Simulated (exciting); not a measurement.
**GeSe under changes of volume**

One of the cells (22.151 Å³/atom); the others are scaled copies at fixed shape and fractional positions:

```
Se Ge
1.0
     0.00000    2.80845    2.80845
     2.80845    0.00000    2.80845
     2.80845    2.80845    0.00000
Se Ge
1 1
Direct
  0.50000 0.50000 0.50000
  0.00000 0.00000 0.00000
```

Measurements of this composition are mostly on another form, of space group No. 62.

- Program: exciting sodium
- Functional: PBE
- Potentials or basis: all-electron LAPW+lo, shipped species files, valence relativity iora*
- rgkmax: 9
- k mesh: 8 × 8 × 8
- Occupations: fermi-dirac, width 0.05 eV
- Spin: no spin polarisation

```csv
volume (Å³/atom),energy over the lowest point (meV/atom),gap on the mesh (eV)
20.822,?,?
21.265,17.19,0.28
21.708,7.73,0.20
22.151,2.31,0.13
22.594,0.00,0.07
23.037,0.81,0.01
23.481,5.04,0.05
```

Problem. What does the run at 20.822 Å³/atom give?

Solution. Energy over the lowest point 31.19 meV/atom; gap on the mesh 0.35 eV.

Worked out: A Birch-Murnaghan fit of order 3 (a polynomial in V^(-2/3)) to the other rows has its minimum at 22.68 Å³/atom with B0 = V·E''(V) = 59 GPa (rough, since the energies scatter). It gives 30.23 meV/atom at 20.822 Å³/atom, against the run's 31.19.

Energies are extrapolated to zero smearing.

Caveats: the free energy is that total less TS from the occupations (some runs).

A mesh can miss the band edges. Spin-orbit coupling on Ge, Se is left out.

Timing: 7 timed runs behind this (PBE equation of state; inputs of 2 atoms) needed 2.1 to 2.5 min of wall time each (median 2.3 min), on one thread of Arm Neoverse V1. Launch command: `OMP_NUM_THREADS=1 exciting_smp`. The hosts were shared with other jobs, which can slow a run.
